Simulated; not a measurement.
Calculated quadrupolar parameters for BCl₃

The cell is an entry of the Crystallography Open Database (COD), its atoms then relaxed with r2SCAN in this cell.

```
B Cl
1.0
     6.08000    0.00000    0.00000
    -3.04000    5.26543    0.00000
     0.00000    0.00000    6.55000
B Cl
2 6
Cartesian
  0.0000 3.5103 1.6375
  3.0400 1.7551 4.9125
  -0.7949 1.9627 1.6375
  3.9828 0.2930 4.9125
  1.7377 3.5957 1.6375
  3.8349 3.3027 4.9125
  -0.9428 4.9725 1.6375
  1.3023 1.6698 4.9125
```

Atom numbers follow the list; atoms alike are taken as one site, whose name carries the number of the first.

Level of theory: DFT, r2SCAN, plane waves and PAW, scalar-relativistic, 500 eV cutoff, Γ-centred 6×6×5 k-points, Fermi–Dirac smearing 0.01 eV.

Conventions: |V_zz| ≥ |V_yy| ≥ |V_xx|, η = (V_xx − V_yy)/V_zz, C_Q = eQV_zz/h. ν_Q = 3|C_Q|/[2I(2I − 1)].

B-11: I = 3/2, Q = 40.59 mb; Cl-35: I = 3/2, Q = -81.12 mb. Q values from Pyykkö, Mol. Phys. 116, 1328 (2018).

(1) What field gradients does the calculation give at each kind of site?

Answers

(1) 

```json
{"site": "B", "atoms (order as listed)": "1, 2", "first shell": "3 Cl at 1.74 Å", "C_Q (MHz)": "2.36", "η": "0.00", "ν_Q (MHz)": "1.18"}
{"site": "Cl", "atoms (order as listed)": "3, 4, 5, 6, 7, 8", "first shell": "1 B at 1.74 Å", "C_Q (MHz)": "-40.8", "η": "0.57", "ν_Q (MHz)": "20.4"}
```

An axis of threefold or higher order runs through B, so V_zz lies along it and η is zero. At Cl V_zz points along its bond to B (within 1°).

The relaxation (5 steps) took 3.5 min of wall time (3.5 min of CPU time) and 0.98 GiB at its peak, on 1 thread of Arm Neoverse N1 (aarch64; 36 cores open to the job, memory cap 3.0 GiB, no GPU), a shared host with a load of 0.9 a core.
